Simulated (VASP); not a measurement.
# Sc (P6_3/mmc) in VASP: further runs, part 2 of 2

VASP 6.6.1.

**4. Density of states, PBE+D4+U**

Contents of run.py:

```python
from ase import Atoms
from ase.calculators.vasp import Vasp
from ase.dft.dos import DOS

atoms = Atoms(
    ['Sc', 'Sc'],
    cell=[[3.309, 0.0, 0.0], [-1.6545, 2.8656780611, 0.0], [0.0, 0.0, 5.2733]],
    scaled_positions=[[0.6666666667, 0.3333333333, 0.75], [0.3333333333, 0.6666666667, 0.25]],
    pbc=True,
)
calc = Vasp(
    directory='calc',
    xc='pbe',
    pp='PBE',
    setups='materialsproject',
    prec='Accurate',
    encut=520,
    ediff=1e-06,
    ismear=0,
    sigma=0.05,
    lreal=False,
    lasph=True,
    nelm=100,
    algo='Normal',
    isif=2,
    lwave=False,
    lcharg=False,
    lmaxmix=4,
    ldautype=1,
    ldauprint=1,
    ivdw=13,
    lorbit=11,
    ldau_luj={'Sc': {'L': 2, 'U': 6.2, 'J': 1.0}},
    kpts=[9, 9, 5],
    gamma=True,
)
atoms.calc = calc

print('energy (eV):', atoms.get_potential_energy())
print('free energy (eV):', atoms.get_potential_energy(force_consistent=True))
print('forces (eV/A):')
print(atoms.get_forces())
print('stress (eV/A^3, Voigt):', atoms.get_stress())
print('Fermi level (eV):', calc.get_fermi_level())
dos = DOS(calc, width=0.2, window=(-10, 10), npts=301)
print('E - E_F (eV), DOS (1/eV)')
for e, g in zip(dos.get_energies(), dos.get_dos()):
    print(f'{e:8.3f} {g:10.4f}')
```

Started as:

```console
python run.py
```

It took 31 s on 1 thread of Intel Xeon Platinum 8559C (Emerald Rapids), shared host; peak memory 0.17 GiB.

Results (log left out):

| Quantity | Value |
| --- | --- |
| Free energy | -9.0300 eV |
| Pressure | 6.5 GPa |
| Band gap on the k mesh | none (metal or under the smearing width) |
| Valence electrons inside the program's atomic spheres | Sc 9.16 |
| Dispersion energy per atom | -0.263 eV |

Stress tensor (GPa, compression positive):
```
6.74 0.00 0.00
0.00 6.74 0.00
0.00 0.00 5.99
```

Levels at points of the mesh, in eV from the Fermi level:
```csv
k point,band 7,band 8,band 9,band 10,band 11,band 12,band 13,band 14,band 15
"(0.00, 0.00, 0.00)",-29.41,-29.40,-5.85,-1.78,-0.34,2.16,2.16,2.29,2.61
```

States per cell in windows of 0.5 eV (zero at the Fermi level; states under -8 eV left out):
| from (eV) | total | Sc1_d | Sc2_d | Sc1_p | Sc2_p | Sc1_s | Sc2_s |
| --- | --- | --- | --- | --- | --- | --- | --- |
| -8.0 | 0.00 | 0.00 | 0.00 | 0.00 | 0.00 | 0.00 | 0.00 |
| -7.5 | 0.00 | 0.00 | 0.00 | 0.00 | 0.00 | 0.00 | 0.00 |
| -7.0 | 0.00 | 0.00 | 0.00 | 0.00 | 0.00 | 0.00 | 0.00 |
| -6.5 | 0.00 | 0.00 | 0.00 | 0.00 | 0.00 | 0.00 | 0.00 |
| -6.0 | 0.01 | 0.00 | 0.00 | 0.00 | 0.00 | 0.00 | 0.00 |
| -5.5 | 0.11 | 0.00 | 0.00 | 0.00 | 0.00 | 0.02 | 0.02 |
| -5.0 | 0.12 | 0.00 | 0.00 | 0.00 | 0.00 | 0.02 | 0.02 |
| -4.5 | 0.20 | 0.00 | 0.00 | 0.00 | 0.00 | 0.03 | 0.03 |
| -4.0 | 0.30 | 0.00 | 0.00 | 0.01 | 0.01 | 0.04 | 0.04 |
| -3.5 | 0.21 | 0.00 | 0.00 | 0.01 | 0.01 | 0.02 | 0.02 |
| -3.0 | 0.43 | 0.01 | 0.01 | 0.02 | 0.02 | 0.04 | 0.04 |
| -2.5 | 0.45 | 0.02 | 0.02 | 0.02 | 0.02 | 0.04 | 0.04 |
| -2.0 | 0.63 | 0.05 | 0.05 | 0.03 | 0.03 | 0.04 | 0.04 |
| -1.5 | 0.63 | 0.07 | 0.07 | 0.03 | 0.03 | 0.03 | 0.03 |
| -1.0 | 0.75 | 0.11 | 0.11 | 0.03 | 0.03 | 0.02 | 0.02 |
| -0.5 | 1.45 | 0.26 | 0.26 | 0.07 | 0.07 | 0.01 | 0.01 |
| 0.0 | 1.73 | 0.35 | 0.35 | 0.07 | 0.07 | 0.00 | 0.00 |
| 0.5 | 0.67 | 0.17 | 0.17 | 0.01 | 0.01 | 0.00 | 0.00 |
| 1.0 | 1.77 | 0.49 | 0.49 | 0.05 | 0.05 | 0.01 | 0.01 |
| 1.5 | 2.19 | 0.69 | 0.69 | 0.04 | 0.04 | 0.01 | 0.01 |
| 2.0 | 1.41 | 0.50 | 0.50 | 0.01 | 0.01 | 0.00 | 0.00 |
| 2.5 | 0.95 | 0.35 | 0.35 | 0.01 | 0.01 | 0.00 | 0.00 |
| 3.0 | 0.00 | 0.00 | 0.00 | 0.00 | 0.00 | 0.00 | 0.00 |
| 3.5 | 0.00 | 0.00 | 0.00 | 0.00 | 0.00 | 0.00 | 0.00 |
| 4.0 | 0.00 | 0.00 | 0.00 | 0.00 | 0.00 | 0.00 | 0.00 |
| 4.5 | 0.00 | 0.00 | 0.00 | 0.00 | 0.00 | 0.00 | 0.00 |

Eigenvalues of the final occupation matrices:
```
    site  spin  trace               eigenvalues
site 1 d     1   0.34  0.07 0.07 0.07 0.07 0.07
site 1 d     2   0.34  0.07 0.07 0.07 0.07 0.07
site 2 d     1   0.34  0.07 0.07 0.07 0.07 0.07
site 2 d     2   0.34  0.07 0.07 0.07 0.07 0.07
```

Caveat: U without spin polarisation on a metal has little footing; pairwise dispersion overbinds metals, which lowers pressure and volume; the U is typed as a test and isn't derived for this compound.

**5. Equation of state, LDA**

Contents of run.py:

```python
from ase import Atoms
from ase.calculators.vasp import Vasp
from ase.eos import EquationOfState
from ase.io import Trajectory
from ase.units import GPa

atoms = Atoms(
    ['Sc', 'Sc'],
    cell=[[3.309, 0.0, 0.0], [-1.6545, 2.8656780611, 0.0], [0.0, 0.0, 5.2733]],
    scaled_positions=[[0.6666666667, 0.3333333333, 0.75], [0.3333333333, 0.6666666667, 0.25]],
    pbc=True,
)
calc = Vasp(
    directory='calc',
    xc='lda',
    pp='LDA',
    setups='recommended',
    prec='Accurate',
    encut=520,
    ediff=1e-06,
    ismear=0,
    sigma=0.05,
    lreal=False,
    lasph=True,
    nelm=60,
    algo='Fast',
    isif=2,
    lwave=False,
    lcharg=False,
    kpts=[9, 9, 5],
    gamma=True,
)
atoms.calc = calc
cell = atoms.cell.copy()
volumes, energies = [], []
traj = Trajectory('eos.traj', 'w')
for x in [0.94, 0.96, 0.98, 1.0, 1.02, 1.04, 1.06]:
    atoms.set_cell(cell * x ** (1 / 3), scale_atoms=True)
    volumes.append(atoms.get_volume())
    energies.append(atoms.get_potential_energy())
    traj.write(atoms)
    print(f'{x:5.2f} {volumes[-1]:12.5f} {energies[-1]:14.6f}')

v0, e0, B = EquationOfState(volumes, energies, eos='birchmurnaghan').fit()
print(f'V0 = {v0:.4f} A^3, E0 = {e0:.6f} eV, B = {B / GPa:.2f} GPa')
```

Potentials or basis: VASP PAW LDA potentials, release 64 (Sc_sv).

Started as:

```console
python run.py
```

Log:

```text
0.94     47.00397     -13.425164
 0.96     48.00405     -13.407432
 0.98     49.00413     -13.383254
 1.00     50.00422     -13.353211
 1.02     51.00430     -13.317850
 1.04     52.00439     -13.277606
 1.06     53.00447     -13.232961
<dir> UserWarning: The minimum volume of your fit is not in your volumes.  You may not have a minimum in your dataset!
  warnings.warn(
V0 = 45.1516 A^3, E0 = -13.438800 eV, B = 60.89 GPa
```

OUTCAR:

```text
ENCUT = 520.000000
   EDIFF = 1.00e-06
   PREC = Accurate
   ISIF = 2
   ISMEAR = 0
   NELM = 60
   LASPH = .TRUE.
   LREAL = .FALSE.

 ion  position               nearest neighbor table
   1  0.667  0.333  0.750-   2 3.32   2 3.32   2 3.32   2 3.32   2 3.32   2 3.32
   2  0.333  0.667  0.250-   1 3.32   1 3.32   1 3.32   1 3.32   1 3.32   1 3.32

  LATTYP: Found a hexagonal cell.
 ALAT       =     3.3738988294
 C/A-ratio  =     1.5936234512

  Lattice vectors:

 A1 = (   3.3738988294,   0.0000000000,   0.0000000000)
 A2 = (  -1.6869494147,   2.9218820960,   0.0000000000)
 A3 = (   0.0000000000,   0.0000000000,   5.3767242965)

Analysis of symmetry for initial positions (statically):
=====================================================================
 Subroutine PRICEL returns:
 Original cell was already a primitive cell.

 Routine SETGRP: Setting up the symmetry group for a
 hexagonal supercell.

 Subroutine GETGRP returns: Found 24 space group operations
 (whereof 12 operations were pure point group operations)
 out of a pool of 24 trial point group operations.

The static configuration has the point symmetry D_3d.
 The point group associated with its full space group is D_6h.

Analysis of symmetry for dynamics (positions and initial velocities):
=====================================================================
 Subroutine PRICEL returns:
 Original cell was already a primitive cell.

 Routine SETGRP: Setting up the symmetry group for a
 hexagonal supercell.

 Subroutine GETGRP returns: Found 24 space group operations
 (whereof 12 operations were pure point group operations)
 out of a pool of 24 trial point group operations.

The dynamic configuration has the point symmetry D_3d.
 The point group associated with its full space group is D_6h.

 Subroutine INISYM returns: Found 24 space group operations
 (whereof 12 operations are pure point group operations),
 and found     1 'primitive' translations

----------------------------------------------------------------------------------------

                                     Primitive cell

  volume of cell :      53.0045

  direct lattice vectors                    reciprocal lattice vectors
     3.373898829  0.000000000  0.000000000     0.296393001  0.171122579  0.000000000
    -1.686949415  2.921882096  0.000000000     0.000000000  0.342245158  0.000000000
     0.000000000  0.000000000  5.376724296     0.000000000  0.000000000  0.185986847
[... 105 lines left out ...]
   PSTRESS=    0.0 pullay stress
   NELECT =      22.0000    total number of electrons
   NUPDOWN=      -1.0000    fix difference up-down
   EMIN   =  10.00;   EMAX   =-10.00  energy-range for DOS
   EFERMI =   0.00;   METHOD = LEGACY
   ISMEAR =     0;   SIGMA  =   0.05  broadening in eV -4-tet -1-fermi 0-gaus
   EFERMI_NEDOS =   21; number of points for ismear=-14 and -15
   IALGO  =     68    algorithm
   IMIX   =      4    mixing-type and parameters
     AMIX     =   0.40;   BMIX     =  1.00
     AMIX_MAG =   1.60;   BMIX_MAG =  1.00
  volume/ion in A,a.u.               =      26.50       178.85
  Fermi-wavevector in a.u.,A,eV,Ry     =   1.221176  2.307688 20.289968  1.491271
  Thomas-Fermi vector in A             =   2.356367
   LORBIT       =      0    0 simple, 1 ext, 2 COOP (PROOUT), +10 PAW based schemes
   GGA     = CA    functional components
   LHFCALC =     F    Hartree Fock is set to
   AEXX    =    0.0000 exact exchange contribution
   IVDW    =     0    specifies the selected vdW correction
   LEPSILON=     F    determine dielectric tensor
   LRPA    =     F    only Hartree local field effects (RPA)
 non-spin polarized calculation
 RMM-DIIS sequential band-by-band and
 Gauss-broadening in eV      SIGMA  =   0.05
  energy-cutoff  :      520.00
  volume of cell :       53.00
 maximum number of plane-waves:      1442
 NGX is ok and might be reduce to    28

 number of electron      22.0000005 magnetization

 Free energy of the ion-electron system (eV)
  ---------------------------------------------------
  ext. energy  EPLUGINS =         0.00000000
  ---------------------------------------------------
  free energy    TOTEN  =       -13.23668688 eV

  energy without entropy =      -13.22923583  energy(sigma->0) =      -13.23296135

 E-fermi :   3.0481     XC(G=0):  -9.8495

 val. band max:        3.0395453424   @ k =   0.3333   0.1111   0.4000
 cond. band min:       3.0494149295   @ k =   0.4444   0.1111   0.4000
 fundamental gap:      0.0098695871
 Fermi energy:         3.0480615241

 k-point     1 :       0.0000    0.0000    0.0000
  band No.  band energies     occupation
      1     -45.9557      2.00000
      2     -45.9052      2.00000
      3     -25.0647      2.00000
      4     -24.7953      2.00000
      5     -24.7953      2.00000
      6     -24.7466      2.00000
      7     -24.7466      2.00000
      8     -24.7290      2.00000
      9      -1.8913      2.00000
     10       1.4468      2.00000
     11       3.4637      0.00000
     12       4.5051      0.00000
     13       4.5163      0.00000
     14       4.6202      0.00000
[... 617 lines left out ...]
      2     -45.8997      2.00000
      3     -24.9937      2.00000
      4     -24.9937      2.00000
      5     -24.9418      2.00000
      6     -24.9093      2.00000
      7     -24.7950      2.00000
      8     -24.7950      2.00000
      9       2.6725      2.00000
     10       2.7275      2.00000
     11       2.8067      2.00000
     12       2.8067      2.00000
     13       3.3914      0.00000
     14       3.3914      0.00000
     15       5.0211      0.00000

------------------------ aborting loop because EDIFF is reached ----------------------------------------

  FORCE on cell =-STRESS in cart. coord.  units (eV):
  Direction    XX          YY          ZZ          XY          YZ          ZX
  --------------------------------------------------------------------------------------
  -------------------------------------------------------------------------------------
  Total       -2.3335448     -2.3335448     -2.8181552      0.0000000      0.0000000      0.0000000
  in kB      -70.5365488    -70.5365488    -85.1849696      0.0000000      0.0000000      0.0000000
  external PRESSURE =     -75.4193557 kB  Pullay stress =       0.0000000 kB

 VOLUME and BASIS-vectors are now :
 -----------------------------------------------------------------------------
  energy-cutoff  :      520.00
  volume of cell :       53.00
      direct lattice vectors                 reciprocal lattice vectors
     3.373898829  0.000000000  0.000000000     0.296393001  0.171122579  0.000000000
    -1.686949415  2.921882096  0.000000000     0.000000000  0.342245158  0.000000000
     0.000000000  0.000000000  5.376724296     0.000000000  0.000000000  0.185986847

 POSITION                                       TOTAL-FORCE (eV/Angst)
 -----------------------------------------------------------------------------------
      1.68695      0.97396      4.03254        -0.000000     -0.000000      0.000000
     -0.00000      1.94792      1.34418         0.000000      0.000000      0.000000
 -----------------------------------------------------------------------------------
    total drift:                                0.000000     -0.000000      0.000000

  FREE ENERGIE OF THE ION-ELECTRON SYSTEM (eV)
  ---------------------------------------------------
  free  energy   TOTEN  =       -13.2366868778 eV

  energy  without entropy=      -13.2292358258  energy(sigma->0) =      -13.23296135
```

INCAR:

```text
ENCUT = 520.000000
SIGMA = 0.050000
EDIFF = 1.00e-06
ALGO = Fast
PREC = Accurate
ISIF = 2
ISMEAR = 0
NELM = 60
LASPH = .TRUE.
LCHARG = .FALSE.
LWAVE = .FALSE.
LREAL = .FALSE.
```

Wall time 4 min (1 thread of Intel Xeon Platinum 8559C (Emerald Rapids), shared host); peak memory 0.15 GiB.

Results:

```
Equilibrium volume                        : 22.58 Å³/atom (rough: see the caveat)
Bulk modulus at fixed shape and positions : 61 GPa (rough)
```

Energy against volume, from the lowest point:
```csv
volume (Å³/atom),energy (meV/atom)
23.502,0.00
24.002,8.87
24.502,20.95
25.002,35.98
25.502,53.66
26.002,73.78
26.502,96.10
```

Caveat: the minimum lies near or beyond the end of the volumes run; the cell was scaled at fixed shape and fractional positions, which overstates the stiffness of a crystal with free parameters, most of all of layers and chains.

**6. Electrostatic potential, PBE+D4+U, collinear spin, random start**

Contents of INCAR:

```
SYSTEM = Sc
  PREC = Accurate
  ENCUT = 500
  EDIFF = 1E-7
  ISMEAR = 1
  SIGMA = 0.2
  LREAL = .FALSE.
  LASPH = .TRUE.
  NELM = 100
  ALGO = Fast
  ISIF = 2
  LWAVE = .FALSE.
  LCHARG = .TRUE.
  ISPIN = 2
  MAGMOM = 0.35 -0.26
  LORBIT = 11
  LMAXMIX = 4
  LDAU = .TRUE.
  LDAUTYPE = 2
  LDAUL = 2
  LDAUU = 7
  LDAUJ = 0
  LDAUPRINT = 1
  GGA = PE
  IVDW = 13
  LVHAR = .TRUE.
```

Contents of KPOINTS:

```
Automatic mesh
0
G
  9 9 5
  0 0 0
```

Contents of POSCAR:

```
Sc
1.0
    3.3090000000      0.0000000000      0.0000000000
   -1.6545000000      2.8656780611      0.0000000000
    0.0000000000      0.0000000000      5.2733000000
Sc
2
Direct
    0.6666666667      0.3333333333      0.7500000000
    0.3333333333      0.6666666667      0.2500000000
```

Potentials or basis: VASP PAW PBE potentials, release 64 (Sc_sv).

Started as:

```console
cat potpaw_PBE.64/Sc_sv/POTCAR > POTCAR
mpirun -np 1 vasp_std > vasp.out
```

Run time: 76 s. Hardware: 1 thread of Intel Xeon Platinum 8488C (Sapphire Rapids), shared host; peak memory 0.19 GiB.

The run converged. Its results:

```
Free energy                                           : -7.9516 eV
Pressure                                              : 9.6 GPa
Band gap on the k mesh                                : none (metal or under the smearing width)
Net moment                                            : 0.00 μB per cell
Valence electrons inside the program's atomic spheres : Sc 9.10
Dispersion energy per atom                            : -0.263 eV
```

Stress tensor (GPa, compression positive):
```
9.63 0.00 0.00
0.00 9.63 0.00
0.00 0.00 9.47
```

Levels at points of the mesh, in eV from the Fermi level:
Spin up:
```csv
k point,band 9,band 10,band 11,band 12,band 13,band 14
"(0.00, 0.00, 0.00)",-6.10,-1.84,-0.60,2.38,2.38,2.53
```
Spin down:
| k point | band 8 | band 9 | band 10 | band 11 | band 12 | band 13 | band 14 | band 15 |
| --- | --- | --- | --- | --- | --- | --- | --- | --- |
| (0.00, 0.00, 0.00) | -29.93 | -6.10 | -1.84 | -0.60 | 2.38 | 2.38 | 2.51 | 2.85 |

Eigenvalues of the final occupation matrices:
```
    site  spin  trace               eigenvalues
site 1 d     1   0.30  0.06 0.06 0.06 0.06 0.06
site 1 d     2   0.30  0.06 0.06 0.06 0.06 0.06
site 2 d     1   0.30  0.06 0.06 0.06 0.06 0.06
site 2 d     2   0.30  0.06 0.06 0.06 0.06 0.06
```

Caveat: pairwise dispersion overbinds metals, which lowers pressure and volume; the U is typed as a test and isn't derived for this compound.

**7. The reference run**

An earlier run on the cell as given: functional PBE; potentials or basis VASP PAW PBE potentials, release 64 (Sc_sv); cutoff 520 eV; k mesh 9 × 9 × 5; occupations fermi-dirac, width 0.05 eV; no spin polarisation.

* Pressure: -0.6 GPa
* Band gap on the k mesh: none (metal or under the smearing width)

**8. Summary**

| task | level | potentials or basis | spin | U | cell | cutoff (eV) | smearing | LDAUTYPE | hund's J | gap on the mesh (eV) | pressure (GPa) |
| --- | --- | --- | --- | --- | --- | --- | --- | --- | --- | --- | --- |
| density of states | TB-mBJ | VASP PAW PBE potentials, release 54 (Sc_sv) | off | - | volume scaled by 0.96 | 520 | tetrahedron | - | - | none | - |
| electric field gradients | revPBE+dDsC+U | VASP PAW PBE potentials, release 64 (Sc_sv) | off | Sc d U = 4.5 eV | atoms moved at random, drawn with an rms of 0.15 Å | 500 | gaussian 0.05 eV | - | - | none | 6.1 |
| density of states | PBE+D4+U | VASP PAW PBE potentials, release 64 (Sc_sv) | off | Sc d U = 6.2 eV, J = 1.0 eV | as given | 520 | gaussian 0.05 eV | 1 | 1 | none | 6.5 |
| equation of state | LDA | VASP PAW LDA potentials, release 64 (Sc_sv) | off | - | as given | 520 | gaussian 0.05 eV | - | - | - | - |
| electrostatic potential | PBE+D4+U | VASP PAW PBE potentials, release 64 (Sc_sv) | collinear, random start | Sc d U = 7 eV | as given | 500 | methfessel-paxton 0.2 eV | - | - | none | 9.6 |
| single point | PBE | VASP PAW PBE potentials, release 64 (Sc_sv) | off | - | as given | 520 | fermi-dirac 0.05 eV | - | - | none | -0.6 |

Alike in all rows: k mesh 9 × 9 × 5.

Caveats: pairwise dispersion overbinds metals, which lowers pressure and volume (some runs); the U is typed as a test and isn't derived for this compound (some runs); the PAW data sets were made with another functional, which shifts forces and pressure a little (some runs); U without spin polarisation on a metal has little footing (some runs); the minimum lies near or beyond the end of the volumes run (some runs); the cell was scaled at fixed shape and fractional positions, which overstates the stiffness of a crystal with free parameters, most of all of layers and chains (some runs).

Absolute energies hang on the potentials; compare differences alone.
